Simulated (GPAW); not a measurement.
Crystal: Lu.

```
CELL_PARAMETERS angstrom
-1.95411 1.95411 1.95411
1.95411 -1.95411 1.95411
1.95411 1.95411 -1.95411
ATOMIC_POSITIONS crystal
Lu 0.00000 0.00000 0.00000
```

This isn't the form of Lu at room conditions, which is hcp.

```yaml
Program: GPAW 26.7.0
Task: relaxation of cell and atoms
Functional: LDA
Potentials_or_basis: the program's PAW data sets (release 1.2.1) made for this functional
Cutoff: 800 eV
Basis: pw
k_mesh: 10 × 10 × 10
Occupations: fermi-dirac, width 0.05 eV
Spin: no spin polarisation
```

At the start: pressure -5.3 GPa; volume 29.85 Å³/atom.

Task: Where does the relaxation end?

Result: Over 4 steps the energy falls by 62.6 meV/atom and the volume is 26.27 Å³/atom (-12.0 %); space group Im-3m (No. 229, to 0.05 Å).

The path:
```csv
step,energy change (eV),largest force (eV/Å),pressure (GPa),volume (Å³)
1,0.0000,0.0000,-5.32,29.85
2,-0.0350,0.0000,-3.79,28.61
3,-0.0624,0.0000,0.30,26.11
4,-0.0626,0.0000,-0.01,26.27
```

Final structure:
```xyz
1
Lattice="-1.8727 1.8727 1.8727 1.8727 -1.8727 1.8727 1.8727 1.8727 -1.8727" Properties=species:S:1:pos:R:3 pbc="T T T"
Lu    0.0000    0.0000    0.0000
```

Caveat: one-centre terms of the f shell are cut off; the real-space grid changes only in steps as the cell moves.

Cost: the LDA cell relaxation behind this took 2.8 min (wall time) on one thread of Arm Neoverse V1. The host was shared, so the time is rough.
